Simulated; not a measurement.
# CsI: ab initio molecular dynamics

Computed with an electronic-structure code, DFT PBEsol, scalar-relativistic, plane waves, PAW. Settings: plane waves to 420 eV, k-mesh 1×1×1 (Γ-centred), Fermi–Dirac smearing 0.16 eV. The mesh is coarse. Spin–orbit coupling is left out, which matters for the heavy elements here. No spin polarisation.

16 atoms, starting at 1.06 times the perfect crystal's volume (space group Fm-3m, not the usual structure, the cell as given, not relaxed at this level); constant energy, velocities drawn at 1800 K, fixed cell; 48 steps of 1.5 fs. The run is short and not equilibrated.

First frame:

```
CELL_PARAMETERS angstrom
-7.96334 -7.96334 0.00000
0.00000 -7.96334 7.96334
-7.96334 0.00000 7.96334
ATOMIC_POSITIONS crystal
Cs 0.50000 0.00000 0.00000
Cs 0.00000 0.00000 0.00000
Cs 0.50000 0.50000 0.00000
Cs 0.00000 0.50000 0.00000
Cs 0.50000 0.00000 0.50000
Cs 0.00000 0.00000 0.50000
Cs 0.50000 0.50000 0.50000
Cs 0.00000 0.50000 0.50000
I 0.75000 0.25000 0.25000
I 0.25000 0.25000 0.25000
I 0.75000 0.75000 0.25000
I 0.25000 0.75000 0.25000
I 0.75000 0.25000 0.75000
I 0.25000 0.25000 0.75000
I 0.75000 0.75000 0.75000
I 0.25000 0.75000 0.75000
```

| Property | Result |
| --- | --- |
| Mean temperature over the second half | 1511 K |
| Mean pressure over the second half (kinetic part included) | -0.1 GPa |
| Mean potential energy above the perfect crystal (as given, at volume ratio 1; besides heat the difference comes from the volume, 6 % larger; its own run had another smearing, without effect beside its gap) | 48 meV/atom |
| Drift of the conserved energy over the run | -0.00041 meV/atom |
| Mean-square drift of Cs from first to last step (mean shift of all atoms removed) | 0.15 Å² |
| Mean-square drift of I from first to last step (mean shift of all atoms removed) | 0.16 Å² |

Pair distribution functions g(r), second half of the run, up to half the cell's height:

```
r (Å) Cs-I
 3.25   0.0
 3.35   0.4
 3.45   1.1
 3.55   1.6
 3.65   1.9
 3.75   4.2
 3.85   4.0
 3.95   4.2
 4.05   9.3
 4.15   6.4
 4.25   2.2
 4.35   1.4
 4.45   0.8
```

Along the run (potential energy from its first value; pressure with the kinetic part):

| t (fs) | T (K) | ΔE_pot (meV/atom) | P (GPa) |
| --- | --- | --- | --- |
| 0.0 | 1800 | 0.0 | -0.4 |
| 1.5 | 1800 | 0.0 | -0.3 |
| 3.0 | 1799 | 0.1 | -0.3 |
| 4.5 | 1798 | 0.2 | -0.3 |
| 6.0 | 1797 | 0.4 | -0.3 |
| 7.5 | 1795 | 0.6 | -0.3 |
| 9.0 | 1793 | 0.8 | -0.3 |
| 10.5 | 1791 | 1.1 | -0.3 |
| 12.0 | 1788 | 1.5 | -0.3 |
| 13.5 | 1784 | 1.9 | -0.3 |
| 15.0 | 1781 | 2.3 | -0.3 |
| 16.5 | 1776 | 2.9 | -0.3 |
| 18.0 | 1772 | 3.4 | -0.3 |
| 19.5 | 1767 | 4.0 | -0.3 |
| 21.0 | 1761 | 4.7 | -0.3 |
| 22.5 | 1756 | 5.4 | -0.3 |
| 24.0 | 1749 | 6.2 | -0.3 |
| 25.5 | 1742 | 7.0 | -0.3 |
| 27.0 | 1735 | 7.8 | -0.3 |
| 28.5 | 1728 | 8.8 | -0.3 |
| 30.0 | 1719 | 9.8 | -0.3 |
| 31.5 | 1711 | 10.8 | -0.3 |
| 33.0 | 1702 | 11.9 | -0.3 |
| 34.5 | 1692 | 13.1 | -0.3 |
| 36.0 | 1682 | 14.3 | -0.3 |
| 37.5 | 1672 | 15.6 | -0.2 |
| 39.0 | 1660 | 16.9 | -0.2 |
| 40.5 | 1649 | 18.3 | -0.2 |
| 42.0 | 1637 | 19.8 | -0.2 |
| 43.5 | 1624 | 21.3 | -0.2 |
| 45.0 | 1611 | 22.9 | -0.2 |
| 46.5 | 1598 | 24.5 | -0.2 |
| 48.0 | 1584 | 26.2 | -0.2 |
| 49.5 | 1569 | 28.0 | -0.2 |
| 51.0 | 1554 | 29.8 | -0.1 |
| 52.5 | 1539 | 31.6 | -0.1 |
| 54.0 | 1523 | 33.6 | -0.1 |
| 55.5 | 1506 | 35.6 | -0.1 |
| 57.0 | 1490 | 37.6 | -0.1 |
| 58.5 | 1472 | 39.7 | -0.1 |
| 60.0 | 1455 | 41.9 | -0.1 |
| 61.5 | 1436 | 44.1 | -0.1 |
| 63.0 | 1418 | 46.3 | 0.0 |
| 64.5 | 1399 | 48.6 | 0.0 |
| 66.0 | 1380 | 50.9 | 0.0 |
| 67.5 | 1360 | 53.3 | 0.0 |
| 69.0 | 1340 | 55.7 | 0.0 |
| 70.5 | 1320 | 58.2 | 0.0 |
| 72.0 | 1300 | 60.6 | 0.0 |

Wall-clock times with 16 atoms in the input: PBEsol single point, 3.5 s; PBEsol dynamics run, 1.8 min. They ran on 4 threads (processor not recorded). Launch command: `dft run input.yaml --threads 4 --pin off --max-ram 5120MiB --backend cpu --events-out ev --progress --plain --runs-dir out`. The times give a sense of scale, and aren't a controlled comparison. The program was a development build.
